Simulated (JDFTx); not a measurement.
# InAs (P6_3mc) in JDFTx: relaxation of cell and atoms with LDA

Aim: the relaxation of cell and atoms of InAs with LDA.

Everything below comes from runs of JDFTx 1.7.0 (patched build). Logs are shortened: lines on timing, memory, paths and dates and some standing lists are left out, and cuts for length are marked. The log counts tension as positive stress, the text compression.

### 1 The crystal as given

The structure is hexagonal, space group P6_3mc (No. 186). Conventional cell: a = 4.311 Å, b = 4.311 Å, c = 7.089 Å, α = 90.00°, β = 90.00°, γ = 120.00°. In (site symmetry 3m) has 4 As at 2.64 to 2.65 Å as nearest neighbours. Around As (site symmetry 3m) lie 4 In at 2.64 to 2.65 Å.

Measurements of this composition are mostly on another form, of space group No. 216.

### 2 Relaxation of cell and atoms, LDA

File InAs.in:

```
lattice Hexagonal 8.1473646477 13.3958633024
coords-type Lattice
ion In     0.3333333333     0.6666666667     0.0005881400 1
ion In     0.6666666667     0.3333333333     0.5005881400 1
ion As     0.3333333333     0.6666666667     0.3749118600 1
ion As     0.6666666667     0.3333333333     0.8749118600 1

ion-species pseudo/In.upf
ion-species pseudo/As.upf
elec-cutoff 40 320
elec-ex-corr lda-PW
kpoint-folding 4 4 2
elec-smearing Fermi 0.0018374661
elec-n-bands 37
electronic-SCF nIterations 100 energyDiffThreshold 1e-09
electronic-minimize nIterations 30 energyDiffThreshold 1e-7
forces-output-coords Cartesian
lattice-minimize nIterations 40 energyDiffThreshold 1e-6

dump-name run.$VAR
dump End Ecomponents EigStats BandEigs Kpoints Forces Stress
```

Potentials or basis: PseudoDojo-SR-LDA-0.4.1-standard.

The run is started by

```
jdftx -c 1 -i InAs.in -o InAs.out
```

Output:

```text
*************** JDFTx 1.7.0 (patched build) ***************

Input parsed successfully to the following command list (including defaults):
[... the input with its defaults ...]

---------- Setting up symmetries ----------

Found 24 point-group symmetries of the bravais lattice
Found 12 space-group symmetries with basis
Applied RMS atom displacement 4.70388e-10 bohrs to make symmetries exact.

---------- Initializing the Grid ----------
R =
[      8.14736     -4.07368            0  ]
[            0      7.05582            0  ]
[            0            0      13.3959  ]
unit cell volume = 770.08
G =
[   0.771192   0.445248         -0  ]
[          0   0.890496          0  ]
[          0         -0   0.469039  ]
Minimum fftbox size, Smin = [  68  68  108  ]
Chosen fftbox size, S = [  70  70  108  ]

---------- Initializing tighter grid for wavefunction operations ----------
R =
[      8.14736     -4.07368            0  ]
[            0      7.05582            0  ]
[            0            0      13.3959  ]
unit cell volume = 770.08
G =
[   0.771192   0.445248         -0  ]
[          0   0.890496          0  ]
[          0         -0   0.469039  ]
Minimum fftbox size, Smin = [  48  48  80  ]
Chosen fftbox size, S = [  48  48  80  ]

---------- Exchange Correlation functional ----------
Initalized Slater LDA exchange.
Initalized Perdew-Wang LDA correlation.

---------- Setting up pseudopotentials ----------
Width of ionic core gaussian charges (only for fluid interactions / plotting) set to 0

Reading pseudopotential file 'pseudo/In.upf':
  'In' pseudopotential, 'SLA  PW   NOGX NOGC' functional
  Generated using ONCVPSP code by D. R. Hamann
  13 valence electrons, 3 orbitals, 6 projectors, 1001 radial grid points, with lMax = 2
    4D    l: 2   occupation: 10.0   eigenvalue: -0.687856
    5S    l: 0   occupation:  2.0   eigenvalue: -0.311709
    5P    l: 1   occupation:  1.0   eigenvalue: -0.099150
  Core radius for overlap checks: 2.17 bohrs.

Reading pseudopotential file 'pseudo/As.upf':
  'As' pseudopotential, 'SLA  PW   NOGX NOGC' functional
  Generated using ONCVPSP code by D. R. Hamann
  15 valence electrons, 3 orbitals, 6 projectors, 1001 radial grid points, with lMax = 2
    3D    l: 2   occupation: 10.0   eigenvalue: -1.502949
    4S    l: 0   occupation:  2.0   eigenvalue: -0.540203
    4P    l: 1   occupation:  3.0   eigenvalue: -0.196304
  Core radius for overlap checks: 1.74 bohrs.

Initialized 2 species with 4 total atoms.

Folded 1 k-points by 4x4x2 to 32 k-points.

---------- Setting up k-points, bands, fillings ----------
Reduced to 8 k-points under symmetry.
Computing the number of bands and number of electrons
Calculating initial fillings.
nElectrons:  56.000000   nBands: 37   nStates: 8

----- Setting up reduced wavefunction bases (one per k-point) -----
average nbasis = 9309.344 , ideal nbasis = 9305.070

---------- Setting up ewald sum ----------
Optimum gaussian width for ewald sums = 2.902320 bohr.
Real space sum over 1089 unit cells with max indices [  5  5  4  ]
Reciprocal space sum over 2873 terms with max indices [  6  6  8  ]

---------- Allocating electronic variables ----------
Initializing wave functions:  linear combination of atomic orbitals
Note: number of bands (37) exceeds available atomic orbitals (36)
In pseudo-atom occupations:   s ( 2 )  p ( 1 )  d ( 10 )
As pseudo-atom occupations:   s ( 2 )  p ( 3 )  d ( 10 )
	FillingsUpdate:  mu: +0.293567862  nElectrons: 56.000000
LCAOMinimize: Iter:   0  F: -305.7964117057422300  |grad|_K:  2.713e-03  alpha:  1.000e+00
	FillingsUpdate:  mu: +0.273831928  nElectrons: 56.000000
LCAOMinimize: Iter:   1  F: -305.8152585096953544  |grad|_K:  5.477e-05  alpha:  4.810e-01  linmin: -6.301e-02  cgtest:  2.929e-01
LCAOMinimize: Encountered beta<0, resetting CG.
	FillingsUpdate:  mu: +0.273844135  nElectrons: 56.000000
LCAOMinimize: Iter:   2  F: -305.8152726170201277  |grad|_K:  8.773e-06  alpha:  8.577e-01  linmin: -1.145e-03  cgtest:  1.529e-02
	FillingsUpdate:  mu: +0.273911872  nElectrons: 56.000000
LCAOMinimize: Iter:   3  F: -305.8152728545493346  |grad|_K:  1.703e-06  alpha:  5.625e-01  linmin:  1.011e-06  cgtest: -1.158e-02
	FillingsUpdate:  mu: +0.273904941  nElectrons: 56.000000
LCAOMinimize: Iter:   4  F: -305.8152728655903729  |grad|_K:  1.783e-07  alpha:  6.957e-01  linmin:  1.844e-04  cgtest: -1.555e-03
LCAOMinimize: Converged (|Delta F|<1.000000e-06 for 2 iters).

--------- Lattice Minimization ---------

-------- Electronic minimization -----------
Will mix electronic density at each iteration.
	FillingsUpdate:  mu: +0.273904941  nElectrons: 56.000000
	FillingsUpdate:  mu: +0.268339658  nElectrons: 56.000000
SCF: Cycle:  0   F: -305.880099935061139   dF: -6.483e-02   |Residual|: 5.770e-02   |deigs|: 5.992e-02
	FillingsUpdate:  mu: +0.269463685  nElectrons: 56.000000
SCF: Cycle:  1   F: -305.881532078624275   dF: -1.432e-03   |Residual|: 3.232e-02   |deigs|: 5.789e-03
	FillingsUpdate:  mu: +0.272161470  nElectrons: 56.000000
SCF: Cycle:  2   F: -305.881867148882293   dF: -3.351e-04   |Residual|: 6.041e-03   |deigs|: 2.907e-03
	FillingsUpdate:  mu: +0.272713585  nElectrons: 56.000000
SCF: Cycle:  3   F: -305.881890589691409   dF: -2.344e-05   |Residual|: 2.540e-03   |deigs|: 1.381e-03
	FillingsUpdate:  mu: +0.273116846  nElectrons: 56.000000
SCF: Cycle:  4   F: -305.881895921690784   dF: -5.332e-06   |Residual|: 9.464e-04   |deigs|: 5.112e-04
	FillingsUpdate:  mu: +0.273100096  nElectrons: 56.000000
SCF: Cycle:  5   F: -305.881896945787844   dF: -1.024e-06   |Residual|: 3.156e-04   |deigs|: 9.121e-05
	FillingsUpdate:  mu: +0.273166847  nElectrons: 56.000000
SCF: Cycle:  6   F: -305.881897593762119   dF: -6.480e-07   |Residual|: 1.187e-04   |deigs|: 7.746e-05
	FillingsUpdate:  mu: +0.273170528  nElectrons: 56.000000
SCF: Cycle:  7   F: -305.881897900042702   dF: -3.063e-07   |Residual|: 3.582e-05   |deigs|: 2.781e-05
	FillingsUpdate:  mu: +0.273171552  nElectrons: 56.000000
SCF: Cycle:  8   F: -305.881898225121233   dF: -3.251e-07   |Residual|: 2.348e-05   |deigs|: 4.528e-05
	FillingsUpdate:  mu: +0.273171098  nElectrons: 56.000000
SCF: Cycle:  9   F: -305.881898314693728   dF: -8.957e-08   |Residual|: 1.583e-05   |deigs|: 1.256e-05
	FillingsUpdate:  mu: +0.273171055  nElectrons: 56.000000
SCF: Cycle: 10   F: -305.881898389150024   dF: -7.446e-08   |Residual|: 7.331e-06   |deigs|: 1.011e-05
	FillingsUpdate:  mu: +0.273170783  nElectrons: 56.000000
SCF: Cycle: 11   F: -305.881898410756662   dF: -2.161e-08   |Residual|: 3.073e-06   |deigs|: 4.354e-06
	FillingsUpdate:  mu: +0.273170964  nElectrons: 56.000000
SCF: Cycle: 12   F: -305.881898426989608   dF: -1.623e-08   |Residual|: 2.909e-06   |deigs|: 5.481e-06
[... 44 lines left out ...]
# Energy components:
   Eewald =     -183.2526081591339562
       EH =      106.1285343495391089
     Eloc =     -285.3594126913773721
      Enl =     -131.2406078942538556
      Exc =      -86.1901645445149853
 Exc_core =       38.5880838553115311
       KE =      235.4444701639046400
-------------------------------------
     Etot =     -305.8817049205249532
       TS =        0.0001935187347153
-------------------------------------
        F =     -305.8818984392596576

LatticeMinimize: Iter:   0  F: -305.881898439259658  |grad|_K:  1.080e-02

#--- Lowdin population analysis ---
# oxidation-state In +0.221 +0.221
# oxidation-state As -0.191 -0.191

-------- Electronic minimization -----------
Will mix electronic density at each iteration.
	FillingsUpdate:  mu: +0.273170792  nElectrons: 56.000000
	FillingsUpdate:  mu: +0.274181568  nElectrons: 56.000000
SCF: Cycle:  0   F: -305.882011545279283   dF: -9.807e-06   |Residual|: 3.738e-04   |deigs|: 4.234e-06
	FillingsUpdate:  mu: +0.274168149  nElectrons: 56.000000
SCF: Cycle:  1   F: -305.882011785170732   dF: -2.399e-07   |Residual|: 1.756e-04   |deigs|: 5.988e-05
	FillingsUpdate:  mu: +0.274154838  nElectrons: 56.000000
SCF: Cycle:  2   F: -305.882011844989790   dF: -5.982e-08   |Residual|: 7.381e-05   |deigs|: 4.688e-05
	FillingsUpdate:  mu: +0.274152645  nElectrons: 56.000000
SCF: Cycle:  3   F: -305.882011850167146   dF: -5.177e-09   |Residual|: 4.069e-05   |deigs|: 5.430e-06
	FillingsUpdate:  mu: +0.274148521  nElectrons: 56.000000
SCF: Cycle:  4   F: -305.882011851936625   dF: -1.769e-09   |Residual|: 1.235e-05   |deigs|: 4.860e-06
	FillingsUpdate:  mu: +0.274148527  nElectrons: 56.000000
SCF: Cycle:  5   F: -305.882011852458390   dF: -5.218e-10   |Residual|: 4.853e-06   |deigs|: 1.329e-06
	FillingsUpdate:  mu: +0.274148197  nElectrons: 56.000000
SCF: Cycle:  6   F: -305.882011852654045   dF: -1.957e-10   |Residual|: 2.543e-06   |deigs|: 7.016e-07
SCF: Converged (|Delta E|<1.000000e-09 for 2 iters).

Setting wave functions to eigenvectors of Hamiltonian
LatticeMinimize: 	Wolfe criterion not satisfied: alpha: 1  (E-E0)/|gdotd0|: -0.972467  gdotd/gdotd0: 0.944037 (taking cubic step)

-------- Electronic minimization -----------
Will mix electronic density at each iteration.
	FillingsUpdate:  mu: +0.274148197  nElectrons: 56.000000
	FillingsUpdate:  mu: +0.276179422  nElectrons: 56.000000
SCF: Cycle:  0   F: -305.882217990376660   dF: -3.951e-05   |Residual|: 7.504e-04   |deigs|: 1.435e-05
	FillingsUpdate:  mu: +0.276152725  nElectrons: 56.000000
SCF: Cycle:  1   F: -305.882218860602336   dF: -8.702e-07   |Residual|: 3.548e-04   |deigs|: 1.195e-04
	FillingsUpdate:  mu: +0.276125494  nElectrons: 56.000000
SCF: Cycle:  2   F: -305.882219101814997   dF: -2.412e-07   |Residual|: 1.487e-04   |deigs|: 9.474e-05
	FillingsUpdate:  mu: +0.276121029  nElectrons: 56.000000
SCF: Cycle:  3   F: -305.882219122757249   dF: -2.094e-08   |Residual|: 8.226e-05   |deigs|: 1.096e-05
	FillingsUpdate:  mu: +0.276112776  nElectrons: 56.000000
SCF: Cycle:  4   F: -305.882219129848806   dF: -7.092e-09   |Residual|: 2.753e-05   |deigs|: 9.623e-06
	FillingsUpdate:  mu: +0.276112694  nElectrons: 56.000000
SCF: Cycle:  5   F: -305.882219132204739   dF: -2.356e-09   |Residual|: 9.951e-06   |deigs|: 3.416e-06
	FillingsUpdate:  mu: +0.276112076  nElectrons: 56.000000
SCF: Cycle:  6   F: -305.882219133073590   dF: -8.689e-10   |Residual|: 5.703e-06   |deigs|: 1.238e-06
	FillingsUpdate:  mu: +0.276111927  nElectrons: 56.000000
SCF: Cycle:  7   F: -305.882219133475871   dF: -4.023e-10   |Residual|: 3.485e-06   |deigs|: 4.953e-07
SCF: Converged (|Delta E|<1.000000e-09 for 2 iters).
[... 203 lines left out ...]
#--- Lowdin population analysis ---
# oxidation-state In +0.225 +0.225
# oxidation-state As -0.194 -0.194

-------- Electronic minimization -----------
Will mix electronic density at each iteration.
	FillingsUpdate:  mu: +0.293158060  nElectrons: 56.000000
	FillingsUpdate:  mu: +0.292052711  nElectrons: 56.000000
SCF: Cycle:  0   F: -305.882980024763924   dF: -3.269e-05   |Residual|: 1.088e-03   |deigs|: 1.438e-05
	FillingsUpdate:  mu: +0.292043844  nElectrons: 56.000000
SCF: Cycle:  1   F: -305.882982027572723   dF: -2.003e-06   |Residual|: 5.424e-04   |deigs|: 7.233e-05
	FillingsUpdate:  mu: +0.292039743  nElectrons: 56.000000
[... 6 further cycles ...]
SCF: Cycle:  8   F: -305.882982663705093   dF: -4.947e-10   |Residual|: 1.178e-06   |deigs|: 1.587e-07
	FillingsUpdate:  mu: +0.292045327  nElectrons: 56.000000
SCF: Cycle:  9   F: -305.882982664062638   dF: -3.575e-10   |Residual|: 1.007e-06   |deigs|: 2.449e-08
SCF: Converged (|Delta E|<1.000000e-09 for 2 iters).

Setting wave functions to eigenvectors of Hamiltonian
# Lattice vectors:
R =
[      8.05614     -4.02807            0  ]
[            0      6.97682            0  ]
[            0            0      13.1879  ]
unit cell volume = 741.244

# Strain tensor in Cartesian coordinates:
[   -0.0111968            0            0  ]
[            0   -0.0111968            0  ]
[            0            0   -0.0155224  ]

# Stress tensor in Cartesian coordinates [Eh/a0^3]:
[ -2.23875e-06            0            0  ]
[            0 -2.23875e-06            0  ]
[            0            0 -4.08045e-07  ]
[... 143 lines left out ...]
# Energy components:
   Eewald =     -185.5558880496618883
       EH =      104.7237671476822527
     Eloc =     -281.6915342783352116
      Enl =     -131.1888733322822986
      Exc =      -86.2304704577688597
 Exc_core =       38.5880838461079776
       KE =      235.4721237435860530
-------------------------------------
     Etot =     -305.8827913806719607
       TS =        0.0001923682488334
-------------------------------------
        F =     -305.8829837489208217

LatticeMinimize: Iter:   6  F: -305.882983748920822  |grad|_K:  1.628e-04  alpha:  1.000e+00  linmin: -4.869e-01
LatticeMinimize: Converged (|Delta F|<1.000000e-06 for 2 iters).

#--- Lowdin population analysis ---
# oxidation-state In +0.225 +0.225
# oxidation-state As -0.194 -0.194

Dumping 'run.eigStats' ...
	eMin: -1.002732 at state 0 ( [ +0.000000 +0.000000 +0.000000 ] spin 0 )
	HOMO: +0.291411 at state 0 ( [ +0.000000 +0.000000 +0.000000 ] spin 0 )
	mu  : +0.291727
	LUMO: +0.310964 at state 0 ( [ +0.000000 +0.000000 +0.000000 ] spin 0 )
	eMax: +0.638842 at state 5 ( [ +0.000000 +0.500000 +0.500000 ] spin 0 )
	HOMO-LUMO gap: +0.019553
	Optical gap  : +0.019553 at state 0 ( [ +0.000000 +0.000000 +0.000000 ] spin 0 )
Done!
[note: the HOMO, LUMO and gaps printed at the end count levels as full or empty at half filling, so they show a gap where a level is partly filled]
```

Wall time 6.3 min (1 thread of AMD EPYC 7R13 (Zen 3), shared host); peak memory 0.24 GiB.

Results:

```yaml
Free_energy: -8323.5000 eV
Relaxed_volume: 27.48 Å³/atom
Relaxed_cell: a = 4.265 Å, b = 4.265 Å, c = 6.978 Å, α = 90.00°, β = 90.00°, γ = 120.00°
Space_group_after_relaxing_to_0.05_Å: P6_3mc (No. 186)
Energy_gained_by_relaxing: 7.4 meV/atom
Ionic_steps: 7
Pressure_after_relaxing: 0.0 GPa
Largest_force_after_relaxing: 0.003 eV/Å
Band_gap_on_the_k_mesh: none (metal or under the smearing width)
Loewdin_charges: In +0.23; As -0.19 e
```

Forces on the atoms (eV/Å):
```
In   0.000  0.000 -0.003
In   0.000  0.000 -0.003
As   0.000  0.000  0.003
As   0.000  0.000  0.003
```

Step by step:
| step | energy change (eV) | largest force (eV/Å) | pressure (GPa) | volume (Å³) |
| --- | --- | --- | --- | --- |
| 1 | 0.0000 | 0.0517 | -2.12 | 114.11 |
| 2 | -0.0087 | 0.0265 | -1.80 | 113.44 |
| 3 | -0.0283 | 0.0427 | -0.40 | 110.67 |
| 4 | -0.0290 | 0.0434 | 0.19 | 109.58 |
| 5 | -0.0295 | 0.0064 | 0.05 | 109.84 |
| 6 | -0.0295 | 0.0035 | 0.03 | 109.87 |
| 7 | -0.0295 | 0.0033 | 0.01 | 109.90 |

Final structure:
```xyz
4
Lattice="4.2645 0.0000 0.0000 -2.1323 3.6932 0.0000 0.0000 0.0000 6.9782" Properties=species:S:1:pos:R:3 pbc="T T T"
In    0.0000    2.4621    0.0053
In    2.1323    1.2311    3.4944
As    0.0000    2.4621    2.6150
As    2.1323    1.2311    6.1041
```

Levels at points of the mesh, in eV from the Fermi level:
```csv
k point,band 26,band 27,band 28,band 29,band 30,band 31
"(0.00, 0.00, 0.00)",-0.40,-0.12,-0.01,-0.01,0.52,3.64
"(0.00, 0.00, 0.50)",-0.62,-0.62,-0.62,1.10,1.10,4.31
"(0.00, 0.50, 0.00)",-2.42,-2.06,-1.05,1.45,1.98,3.53
"(0.00, 0.50, 0.50)",-1.92,-1.83,-1.83,1.25,1.25,3.04
```

Caveat: the k mesh is coarse (spacing up to 0.44 Å⁻¹), so the values aren't converged; this crystal is a semiconductor, whose small gap the functional closes, so the metal is an error of the method.
